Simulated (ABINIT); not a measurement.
## TiSi in ABINIT: the effect of functional

Crystal: TiSi.

```
CELL_PARAMETERS angstrom
3.79895 0.00000 0.00000
0.00000 1.80670 2.13948
0.00000 -1.80670 2.13948
ATOMIC_POSITIONS crystal
Ti 0.00000 0.04484 0.04484
Si 0.50000 0.55666 0.55666
```

The cell comes from a database or a generator and needn't be the stable form of this composition.

Alike in all runs:

```yaml
Program: ABINIT 10.8.3 (patched build)
Task: band structure
Potentials_or_basis: JTH PAW PBE v2.0
Cutoff: 490 eV
k_mesh: 7 × 10 × 10
Occupations: fermi-dirac, width 0.05 eV
Spin: no spin polarisation
```

Problem. One run gave: pressure 6.3 GPa; largest force 0.03 eV/Å. Which functional did it use?
A. AM05
B. PBEsol
C. LDA
D. BLYP

Solution. D.

```tsv
functional	pressure (GPa)	largest force (eV/Å)
LDA	-7.5	0.03
PBEsol	-4.2	0.04
BLYP	6.3	0.03
AM05	-5.0	0.05
```

Caveats: the PAW data sets were made with another functional, which shifts forces and pressure a little.

Runs at the PBE level aren't shown here.

Wall-clock times with 2 atoms in the input: PBEsol band structure, 4.8 min; LDA band structure, 5 min; AM05 band structure, 5.7 min; BLYP band structure, 5.8 min. They ran on one thread of Arm Neoverse V1. Each time covers all that its run computed. The hosts were shared with other jobs, which can slow a run.
